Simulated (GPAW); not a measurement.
Runs of GPAW 26.7.0 on Sb. It takes space group Im-3m (No. 229, cubic). The conventional cell has a = 3.743 Å, b = 3.743 Å, c = 3.743 Å, α = 90.00°, β = 90.00°, γ = 90.00°. Sb (site symmetry m-3m) has 8 Sb at 3.24 Å as nearest neighbours. This isn't the form of Sb at room conditions, which is rhombohedral.

```csv
level,gap on the mesh (eV),pressure (GPa),relaxed volume (Å³/atom)
PBEsol+D3(BJ)+ATM,none,0.1,24.90
PBEsol+D3(BJ),none,0.1,(a)
PBEsol+D3,none,0.0,25.52
PBEsol,none,0.0,26.07
PBEsol+D4,none,0.1,(b)
```

Alike in all rows: task relaxation of cell and atoms; potentials or basis PAW data sets generated in the run's folder for this functional, pw; no spin polarisation; cell relaxed; k mesh 10 × 10 × 10; cutoff (eV) 600; smearing fermi-dirac 0.05 eV.

Q: Estimate the missing entries.

A: (a) 24.75; (b) 25.28.

Caveats: the real-space grid changes only in steps as the cell moves; pairwise dispersion overbinds metals, which lowers pressure and volume (some runs).

A k mesh can miss the band edges, and the runs leave out spin-orbit coupling on Sb.

A gap of «none» marks a metal or a gap under the smearing width.

Runs at the PBE level aren't shown here.

Run times: 5 timed runs behind this needed 27 to 36 s of wall time each (median 32 s), on one thread of Arm Neoverse V1. Among them: PBEsol cell relaxation, 27 s; PBEsol+D3 cell relaxation, 30 s; PBEsol+D4 cell relaxation, 32 s; PBEsol+D3(BJ) cell relaxation, 33 s. This isn't a like-for-like benchmark. The hosts were shared with other jobs, which can slow a run.
